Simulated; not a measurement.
Simulated. Plane-wave DFT: natural occupations of the f shells on orthogonalised atomic orbitals at the end of the run, rising, by spin; atoms or cell relaxed as the task says.

```
cell
1.0
     7.0318    0.0000    0.0000
     0.0000    7.0318    0.0000
     0.0000    0.0000    7.0318
Al Cu Gd
3 12 3
Direct
  0.0504 0.0563 0.4445
  0.6808 0.4279 0.0122
  0.3181 0.1105 0.7667
  0.2342 0.7884 0.6617
  0.3450 0.8777 0.3649
  0.9751 0.6687 0.3725
  0.2565 0.4607 0.5407
  0.0325 0.3080 0.8259
  0.9574 0.2817 0.1822
  0.3172 0.2542 0.2697
  0.9107 0.6274 0.7115
  0.5921 0.1178 0.2378
  0.5593 0.5863 0.3013
  0.5363 0.6344 0.7056
  0.7031 0.8685 0.4694
  0.2835 0.5795 0.0087
  0.8502 0.8996 0.0263
  0.6708 0.3011 0.5652
```

Starting moments (μB): Gd number 1 7.73, Gd number 2 7.73, Gd number 3 7.73; others 0.

| quantity | value |
| --- | --- |
| cell charge | 0 e |
| spin | collinear |
| scf start | atoms |
| lower state search | off |
| functional | PBE |
| wave cutoff | 420 eV |
| k mesh | 1, 1, 1 |
| k shift | 0, 0, 0 mesh steps |
| gaussian smearing | 0.05 eV |
| task | relax cell and atoms |

Task: How are the f shells occupied at the end?

Result: 

| shell atom | shell element | shell spin | shell occupation 1 (e) | shell occupation 2 (e) | shell occupation 3 (e) | shell occupation 4 (e) | shell occupation 5 (e) | shell occupation 6 (e) | shell occupation 7 (e) |
| --- | --- | --- | --- | --- | --- | --- | --- | --- | --- |
| 16 | Gd | up | 1 | 1 | 1 | 1 | 1 | 1 | 1 |
| 16 | Gd | down | 0.01 | 0.01 | 0.01 | 0.01 | 0.02 | 0.03 | 0.04 |
| 17 | Gd | up | 1 | 1 | 1 | 1 | 1 | 1 | 1 |
| 17 | Gd | down | 0.01 | 0.01 | 0.01 | 0.02 | 0.02 | 0.02 | 0.04 |
| 18 | Gd | up | 1 | 1 | 1 | 1 | 1 | 1 | 1 |
| 18 | Gd | down | 0.01 | 0.01 | 0.01 | 0.01 | 0.02 | 0.02 | 0.04 |

Caveats: Gd without a U keeps its half-filled shell, but its 4f levels lie too near the Fermi level; coarse k mesh; occupations loosely converged; open f or d shells may hold a state above the lowest.

Time and hardware: of two timed runs behind this (PBE cell relaxation; inputs of 6 to 18 atoms), the shorter took 54 s of wall time and the longer 99 s, on 8 threads of Arm Neoverse V1. Launch command: `dft run input.yaml --threads 8 --pin off --max-ram 14336MiB --backend cpu --events-out ev --progress --plain --runs-dir out`. The hosts were shared with other jobs. The program was a development build.
